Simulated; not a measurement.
Several inputs for ZrO2

Cell: a COD entry, taken as it stands.

Space group Pca2_1 (No. 29); a = 5.2600, b = 5.0680, c = 5.0770 Å.

| site | Wyckoff | site symmetry | x | y | z |
| --- | --- | --- | --- | --- | --- |
| Zr | 4a | 1 | 0.9700 | 0.7330 | 0.7500 |
| O5 | 4a | 1 | 0.6390 | 0.9320 | 0.8940 |
| O9 | 4a | 1 | 0.7710 | 0.4630 | 0.0000 |

One atom of each set is listed.

Reference run. All values are calculated (DFT, PBE, plane waves and PAW, scalar-relativistic, 420 eV cutoff, Γ-centred 4×5×5 k-points, Fermi–Dirac smearing 0.02 eV), not measured.

It gives V_zz (10²¹ V/m²) Zr -4.35 (η 0.88), O5 -2.35 (η 0.61), among others. Each of these runs changes the input as listed (caps on SCF iterations aside):

A. scf.n_extra_bands: not typed → 8; kpoints.mp_grid.grid: [4, 5, 5] → [2, 2, 2]; basis.xc_grid: not typed → 3
B. scf.convergence.dr2_threshold: not typed → 1e-08

**Question.** Which of these changes matter for the gradients?

**Answer.** 

```
run   Zr V_zz (η)   O5 V_zz (η)  largest change of a gradient tensor, all atoms                                          note
  A  -4.33 (0.88)  -2.37 (0.58)                                            0.07  converged; mesh coarser than the reference's
  B  -4.35 (0.88)  -2.35 (0.61)                                            0.00                                     converged
```

Run A moves them most, on Zr (V_zz from -4.35 to -4.33); against its own size the tensor moves most on O9 among sites above 0.3 (by 0.06, V_zz from 2.00 to 1.99).

Run A changes scf.n_extra_bands, kpoints.mp_grid.grid, basis.xc_grid together, so the table can't tell their shares apart.

On the reference run: At this cell the PBE pressure is 6 GPa, so with PBE the cell would grow if it were relaxed. Without spin–orbit coupling (the program notes it for Zr) the gradients can shift by some per cent, and by up to a factor of two, as the program warns.

Cost: 3 timed runs behind this (inputs of 12 atoms) needed 6.9 to 34 s of wall time each, on one thread of Arm Neoverse V1. Launch command: `dft run input.yaml --threads 1 --pin off --max-ram 2560MiB --backend cpu --events-out ev --progress --plain --runs-dir out`. The hosts were shared with other jobs. The program was a development build.
